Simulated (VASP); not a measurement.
# Cr (Cmcm) in VASP: a series of runs, part 2 of 2

VASP 6.6.1. Earlier steps stand in the parts before.

**3. Single point, PBEsol**

This run uses another cell than the first one, of 11.41 Å³/atom, 0.992 times its volume.

File INCAR:

```
SYSTEM = Cr
PREC = Accurate ; ENCUT = 520
EDIFF = 1E-7 ; ISMEAR = 0
SIGMA = 0.1 ; LREAL = .False.
LASPH = .True. ; NELM = 100
ALGO = Fast ; ISIF = 2
LWAVE = .False. ; LCHARG = .False.
GGA = PS ; NBANDS = 19
```

File KPOINTS:

```
regular mesh
0
Gamma
  20 20 10
  0 0 0
```

File POSCAR:

```
Cr
1.0
    1.1345795718     -2.4034298886      0.0000000000
    1.1345795718      2.4034298886      0.0000000000
    0.0000000000      0.0000000000      4.1839931269
Cr
2
Direct
    0.1401945956      0.8598054044      0.7500000000
    0.8598054044      0.1401945956      0.2500000000
```

Potentials or basis: VASP PAW PBE potentials, release 64 (Cr_pv).

Launch:

```console
$ cat potpaw_PBE.64/Cr_pv/POTCAR > POTCAR
$ mpirun -np 1 vasp_std > vasp.out
```

OUTCAR:

```text
SYSTEM = Cr
   PREC = Accurate
   ENCUT = 520
   EDIFF = 1E-7
   ISMEAR = 0
   LREAL = .False.
   LASPH = .True.
   NELM = 100
   ISIF = 2
   GGA = PS

 ion  position               nearest neighbor table
   1  0.140  0.860  0.750-   2 2.49   2 2.49   2 2.60   2 2.60   2 2.60   2 2.60
   2  0.860  0.140  0.250-   1 2.49   1 2.49   1 2.60   1 2.60   1 2.60   1 2.60

  LATTYP: Found a base centered orthorhombic cell.
 ALAT       =     2.2691591436
 B/A-ratio  =     2.1183440530
 C/A-ratio  =     1.8438517804

  Lattice vectors:

 A1 = (   1.1345795718,  -2.4034298886,   0.0000000000)
 A2 = (   1.1345795718,   2.4034298886,   0.0000000000)
 A3 = (   0.0000000000,   0.0000000000,   4.1839931269)

Analysis of symmetry for initial positions (statically):
=====================================================================
 Subroutine PRICEL returns:
 Original cell was already a primitive cell.

 Routine SETGRP: Setting up the symmetry group for a
 base centered orthorhombic supercell.

 Subroutine GETGRP returns: Found  8 space group operations
 (whereof  4 operations were pure point group operations)
 out of a pool of  8 trial point group operations.

The static configuration has the point symmetry C_2h.
 The point group associated with its full space group is D_2h.

Analysis of symmetry for dynamics (positions and initial velocities):
=====================================================================
 Subroutine PRICEL returns:
 Original cell was already a primitive cell.

 Routine SETGRP: Setting up the symmetry group for a
 base centered orthorhombic supercell.

 Subroutine GETGRP returns: Found  8 space group operations
 (whereof  4 operations were pure point group operations)
 out of a pool of  8 trial point group operations.

The dynamic configuration has the point symmetry C_2h.
 The point group associated with its full space group is D_2h.

 Subroutine INISYM returns: Found  8 space group operations
 (whereof  4 operations are pure point group operations),
 and found     1 'primitive' translations
[... 113 lines left out ...]
   IMIX   =      4    mixing-type and parameters
     AMIX     =   0.40;   BMIX     =  1.00
     AMIX_MAG =   1.60;   BMIX_MAG =  1.00
  volume/ion in A,a.u.               =      11.41        76.99
  Fermi-wavevector in a.u.,A,eV,Ry     =   1.664879  3.146166 37.712948  2.771824
  Thomas-Fermi vector in A             =   2.751347
   LORBIT       =      0    0 simple, 1 ext, 2 COOP (PROOUT), +10 PAW based schemes
   GGA     = PS    functional components
   LHFCALC =     F    Hartree Fock is set to
   AEXX    =    0.0000 exact exchange contribution
   IVDW    =     0    specifies the selected vdW correction
   LEPSILON=     F    determine dielectric tensor
   LRPA    =     F    only Hartree local field effects (RPA)
 non-spin polarized calculation
 RMM-DIIS sequential band-by-band and
 Gauss-broadening in eV      SIGMA  =   0.10
  energy-cutoff  :      520.00
  volume of cell :       22.82
 maximum number of plane-waves:       628
   NGX =  9   NGY =  9   NGZ = 15

 number of electron      24.0000012 magnetization

 Free energy of the ion-electron system (eV)
  ---------------------------------------------------
  ext. energy  EPLUGINS =         0.00000000
  ---------------------------------------------------
  free energy    TOTEN  =       -19.83845277 eV

  energy without entropy =      -19.82290386  energy(sigma->0) =      -19.83067831

 E-fermi :  10.9428     XC(G=0): -13.8794

 val. band max:       10.9422817225   @ k =   0.2000   0.1000   0.2000
 cond. band min:      10.9433374262   @ k =   0.5000   0.1500   0.4000
 fundamental gap:      0.0010557037
 Fermi energy:        10.9427975418

 k-point     1 :       0.0000    0.0000    0.0000
  band No.  band energies     occupation
      1     -32.3454      2.00000
      2     -31.7321      2.00000
      3     -31.5447      2.00000
      4     -31.4654      2.00000
      5     -31.2757      2.00000
      6     -31.2390      2.00000
[... 505 lines left out ...]
      6     -31.5060      2.00000
[... 11 lines left out ...]
     18      19.4122      0.00000
     19      20.5310      0.00000

 [... further k-points ...]

------------------------ aborting loop because EDIFF is reached ----------------------------------------

  FORCE on cell =-STRESS in cart. coord.  units (eV):
  Direction    XX          YY          ZZ          XY          YZ          ZX
  --------------------------------------------------------------------------------------
  -------------------------------------------------------------------------------------
  Total       -0.0738433     -0.0659830     -0.0777782      0.0000000      0.0000000      0.0000000
  in kB       -5.1848272     -4.6329271     -5.4611117      0.0000000      0.0000000      0.0000000
  external PRESSURE =      -5.0929554 kB  Pullay stress =       0.0000000 kB

 VOLUME and BASIS-vectors are now :
 -----------------------------------------------------------------------------
  energy-cutoff  :      520.00
  volume of cell :       22.82
      direct lattice vectors                 reciprocal lattice vectors
     1.134579572 -2.403429889  0.000000000     0.440691876 -0.208036025  0.000000000
     1.134579572  2.403429889  0.000000000     0.440691876  0.208036025  0.000000000
     0.000000000  0.000000000  4.183993127     0.000000000  0.000000000  0.239006129

 POSITION                                       TOTAL-FORCE (eV/Angst)
 -----------------------------------------------------------------------------------
      1.13458      1.72953      3.13799         0.000000      0.002315      0.000000
      1.13458     -1.72953      1.04600         0.000000     -0.002315     -0.000000
 -----------------------------------------------------------------------------------
    total drift:                                0.000000      0.000000     -0.000000

  FREE ENERGIE OF THE ION-ELECTRON SYSTEM (eV)
  ---------------------------------------------------
  free  energy   TOTEN  =       -19.8384527654 eV

  energy  without entropy=      -19.8229038591  energy(sigma->0) =      -19.83067831
```

Run time: 3.8 min. Hardware: 1 thread of AMD EPYC 9R14 (Zen 4), shared host; peak memory 0.3 GiB.

Results:

* Free energy: -19.8385 eV
* Pressure: -0.5 GPa
* Band gap on the k mesh: none (metal or under the smearing width)

Forces in eV/Å, atoms in the order of the input:
```
Cr   0.000  0.002  0.000
Cr   0.000 -0.002  0.000
```

Caveat: the PAW data sets were made with another functional, which shifts forces and pressure a little; the run has no spin polarisation. Spin polarisation is off, so any magnetic state and its effect on volume and gap are missing.
